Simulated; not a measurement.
What moves the field gradients of ThB4Mo?

Cell of run 1: an entry of the Crystallography Open Database (COD) whose atoms were relaxed with PBE, the cell held.

Space group Cmmm (No. 65); a = 7.4810, b = 9.6580, c = 3.7710 Å.

| site | Wyckoff | site symmetry | x | y | z |
| --- | --- | --- | --- | --- | --- |
| Th | 4i | m2m | 0.5000 | 0.8017 | 0.0000 |
| B3 | 4h | 2mm | 0.3716 | 0.0000 | 0.5000 |
| B5 | 4j | m2m | 0.5000 | 0.5897 | 0.5000 |
| B7 | 8q | ..m | 0.2213 | 0.1558 | 0.5000 |
| Mo | 4g | 2mm | 0.1717 | 0.0000 | 0.0000 |

One atom of each set is listed; the run and its k-mesh use a cell of 12 atoms with edges of 6.11, 6.11, 3.77 Å.

All runs are DFT with the program (plane waves and PAW, scalar-relativistic unless spin–orbit coupling is named, Γ-centred meshes, Fermi–Dirac smearing where given) in this cell.

Run 1: PBE, atoms relaxed; 420 eV, 6×6×9 k-points, smearing 0.05 eV.
Run 2: r2SCAN, at the relaxed atoms; 500 eV, 6×6×9 k-points, smearing 0.05 eV.
Run 3: PBE with spin–orbit coupling, at the relaxed atoms; 420 eV, 6×6×9 k-points, smearing 0.05 eV.

Task: What does each run give, and what moves the gradients most?

Result: 

| run | Th V_zz (η) | B3 V_zz (η) | B5 V_zz (η) | Mo V_zz (η) |
| --- | --- | --- | --- | --- |
| 1 | -9.98 (0.93) | 0.35 (0.79) | 0.56 (0.24) | -2.23 (0.40) |
| 2 | -10.00 (0.83) | 0.36 (0.83) | 0.57 (0.27) | 2.15 (0.45) |
| 3 | 10.82 (0.97) | 0.35 (0.74) | 0.57 (0.24) | -2.22 (0.36) |

V_zz in 10²¹ V/m²; 4 of the 5 sets of like atoms are followed. Against run 1, the gradient tensors on these sites move by at most 1.26 in run 2 (Mo), 1.22 in run 3 (Th). Taken one at a time, the functional (r2SCAN with its higher cutoff) moves the tensors on these sites by up to 1.26 (largest principal value of the change, on Mo), spin–orbit coupling by 1.22 (Th). Without a gap such differences can lie within the error of the k-mesh, so this order isn't firm. On some sites the largest principal value moves to another axis from run to run, and the sign of V_zz can flip with it. On Th η is near 1, so the change of sign is little more than a relabelling of axes.

In runs 1, 2, 3 there is no gap above 0.1 eV, so the gradients can move by 10 % or more with the k-mesh.

Timing: 3 timed runs behind this (inputs of 12 atoms) took 1.7 to 7.2 min of wall time each, on one thread of Arm Neoverse V1. Launch command: `dft run input.yaml --threads 1 --pin off --max-ram 3072MiB --backend cpu --events-out ev --progress --plain --runs-dir out`. The hosts were shared, so the times are rough. The program was a development build.
